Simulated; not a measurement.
# Band structure of YSi₂Rh₂

```yaml
crystal:
  lattice:
    - [-2.01550, 2.01550, 4.96000]
    - [2.01550, -2.01550, 4.96000]
    - [2.01550, 2.01550, -4.96000]
  atoms:
    - { symbol: Y, position: [0.00000, 0.00000, 0.00000] }
    - { symbol: Si, position: [0.37500, 0.37500, 0.00000] }
    - { symbol: Si, position: [0.62500, 0.62500, 0.00000] }
    - { symbol: Rh, position: [0.75000, 0.25000, 0.50000] }
    - { symbol: Rh, position: [0.25000, 0.75000, 0.50000] }
```

Atoms are numbered in the order listed.

The conventional cell has a = 4.031 Å, b = 4.031 Å, c = 9.920 Å, α = 90.00°, β = 90.00°, γ = 90.00°. Around Y (atom 1) lie 8 Si at 3.11 Å and 8 Rh at 3.20 Å. Si (atom 2) has 4 Rh at 2.37 Å and 1 Si at 2.48 Å as nearest neighbours. Around Rh (atom 4) lie 4 Si at 2.37 Å.

The cell is COD entry 1537998, as deposited and not checked against the literature; nothing was relaxed. Its inner coordinates are ideal values, not refined ones.

Spin polarisation is left out, and whether a magnetic state lies lower isn't shown here.

Computed with DFT, PBE, all-electron LAPW, scalar-relativistic.

The runs use a Γ-centred 8×8×11 k mesh, Fermi–Dirac smearing of 0.05 eV, basis error target 1 meV/atom, no spin polarisation; this mesh doesn't keep the crystal's whole symmetry, which leaves small spurious terms.

Points in fractions of the reciprocal vectors of this cell: Γ (0, 0, 0), X (0, 0, 0.5), P (0.25, 0.25, 0.25), N (0, 0.5, 0), M (0.5, 0.5, -0.5), S (0.291, 0.709, -0.291), S0 (-0.291, 0.291, 0.291). The path joins them by straight lines in the order Γ–X–P–N–Γ–M–S–S0–Γ; legs that retrace an earlier one aren't tabulated. Energies are in eV from the Fermi level.

(1) Metal or insulator at this level of theory?

(2) Tabulate bands 52 to 57, counted from the lowest band of the run, along the path.

Results:

(1) No gap opens: metallic or semimetallic.

(2) 
```csv
k (1/Å),point,band 52,band 53,band 54,band 55,band 56,band 57
0.00,Γ,-0.93,-0.93,-0.48,-0.09,2.33,2.33
0.28,,-1.71,-0.97,-0.62,0.37,0.83,2.91
0.55,,-1.82,-1.18,-0.87,0.32,0.64,3.79
0.83,,-1.98,-1.51,-1.23,0.52,0.72,3.74
1.10,X,-1.92,-1.75,-1.38,0.47,0.73,3.34
1.18,,-1.92,-1.74,-1.40,0.48,0.72,3.26
1.26,,-1.93,-1.72,-1.45,0.52,0.70,3.11
1.34,,-1.93,-1.67,-1.53,0.57,0.67,2.99
1.42,P,-1.94,-1.60,-1.60,0.62,0.62,2.95
1.61,,-2.14,-1.45,-1.12,0.72,0.75,2.87
1.81,,-2.23,-1.38,-0.51,1.12,1.17,2.66
2.00,,-2.36,-1.42,-0.12,1.60,1.81,2.84
2.20,N,-2.22,-1.45,-0.06,1.93,2.12,2.89
2.41,,-2.18,-1.37,0.08,0.75,2.20,2.68
2.62,,-1.89,-1.28,-0.22,0.43,1.39,2.22
2.83,,-1.34,-1.13,-0.47,0.28,1.53,2.11
3.04,Γ,-0.93,-0.93,-0.48,-0.09,2.33,2.33
3.20,,-0.89,-0.89,-0.15,-0.09,2.52,2.52
3.36,,-0.74,-0.74,-0.09,0.53,2.58,2.99
3.51,,-0.56,-0.26,-0.09,1.13,2.45,3.40
3.67,M,-0.47,-0.09,0.08,1.38,2.41,3.46
3.84,,-0.90,0.20,0.50,1.55,2.47,3.09
4.00,,-1.49,0.28,0.95,1.96,2.33,2.38
4.16,,-2.11,0.15,0.86,1.49,1.91,2.72
4.32,S,-2.71,0.05,0.24,0.69,2.49,2.75
4.49,,-2.57,-0.76,-0.01,1.29,2.48,2.74
4.67,,-2.22,-1.45,-0.06,1.93,2.12,2.89
4.84,,-2.57,-0.76,-0.01,1.29,2.48,2.74
5.01,S0,-2.71,0.05,0.24,0.69,2.49,2.75
5.23,,-2.64,-0.35,-0.34,0.12,1.94,3.07
5.46,,-2.09,-1.25,-0.65,0.54,1.13,2.40
5.69,,-1.45,-1.23,-0.59,0.39,1.34,2.06
5.92,Γ,-0.93,-0.93,-0.48,-0.09,2.33,2.33
```

Run time: the run behind this (5 atoms in its input) took 2.7 min of wall time on 2 threads (processor not recorded). The program was a development build.
